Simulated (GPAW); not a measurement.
Crystal: SmBi.

```
Bi Sm
1.0
     0.00000    3.18100    3.18100
     3.18100    0.00000    3.18100
     3.18100    3.18100    0.00000
Bi Sm
1 1
Direct
  0.50000 0.50000 0.50000
  0.00000 0.00000 0.00000
```

Base run:

```yaml
Program: GPAW 26.7.0
Functional: PBE
Potentials_or_basis: GPAW PAW data sets (gpaw-data 1.2.1)
Cutoff: 800 eV
Basis: pw
k_mesh: 5 × 5 × 5
Occupations: fermi-dirac, width 0.05 eV
Spin: collinear spin, ferromagnetic start
Starting_moments: "[0.0, 5.0] μB"
Hubbard_terms: Sm f U = 4 eV
```

Its results: pressure 6.7 GPa; net moment 5.71 μB per cell; site moments Bi -0.05; Sm +5.56 μB.

Task: The run is repeated on the same cell with these changes: spin from collinear spin, ferromagnetic start to collinear spin, ferromagnetic start, spin-orbit coupling; hubbard terms from Sm f U = 4 eV to none. What comes out?

Result: Pressure 4.7 GPa; net moment 5.52 μB per cell; site moments Bi -0.05; Sm +5.37 μB.

Several settings changed at once, so the effect can't be laid on one alone.

Caveats: one-centre terms of the f shell are cut off; the magnetic or orbital state may not be the lowest; spin-orbit coupling was added after a scalar SCF, so levels and gaps hold it while energy, forces, pressure and moments don't (some runs).

Wall-clock times with 2 atoms in the input: PBE band structure, 9 min; PBE+U band structure, 9.4 min. They ran on one thread of Arm Neoverse N1. This isn't a like-for-like benchmark. The hosts were shared with other jobs.
